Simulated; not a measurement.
CuPd (Skaergaardite):

```
Pd Cu
1.0
     2.98800    0.00000    0.00000
     0.00000    2.98800    0.00000
     0.00000    0.00000    2.98800
Pd Cu
1 1
Direct
  0.50000 0.50000 0.50000
  0.00000 0.00000 0.00000
```

- Program: an electronic-structure code
- Task: relaxation of cell and atoms
- Functional: LDA
- Potentials or basis: built-in PAW
- Cutoff: 420 eV (not typed: the program's choice for these potentials)
- k mesh: 9 × 9 × 9
- Occupations: fermi-dirac, width 0.05 eV
- Spin: no spin polarisation

At the start: volume 13.34 Å³/atom.

How do energy, volume and symmetry change on relaxing?

It ends after 5 steps and the volume is 12.58 Å³/atom (-5.7 %); space group Pm-3m (No. 221, to 0.05 Å).

The path:
```tsv
step	energy change (eV)	largest force (eV/Å)	volume (Å³)
1	0.0000	0.0000	26.68
2	-0.0533	0.0000	25.09
3	-0.0533	0.0000	25.16
4	-0.0533	0.0000	25.15
5	-0.0527	0.0000	25.15
```

Final structure:
```xyz
2
Lattice="2.9299 0.0000 0.0000 0.0000 2.9299 0.0000 0.0000 0.0000 2.9299" Properties=species:S:1:pos:R:3 pbc="T T T"
Pd    1.4650    1.4650    1.4650
Cu    0.0000    0.0000    0.0000
```

Caveat: the plane-wave basis is chosen anew once the cell has moved, so the energies of steps on either side of that aren't comparable; the PAW data sets come from PBE, with cores solved anew for the run's functional, which leaves a small shift of forces and pressure.

Time and hardware: the LDA cell relaxation behind this (2 atoms in its input) needed 3.9 s on 2 threads of Intel Xeon Platinum 8259CL (Skylake/Cascade Lake), with a peak memory of 0.38 GiB. Command: `dft run input.yaml --threads 2 --pin off --max-ram 5632MiB --backend cpu --events-out ev --progress --plain --runs-dir out`. The host was shared with other jobs. The program was a development build.
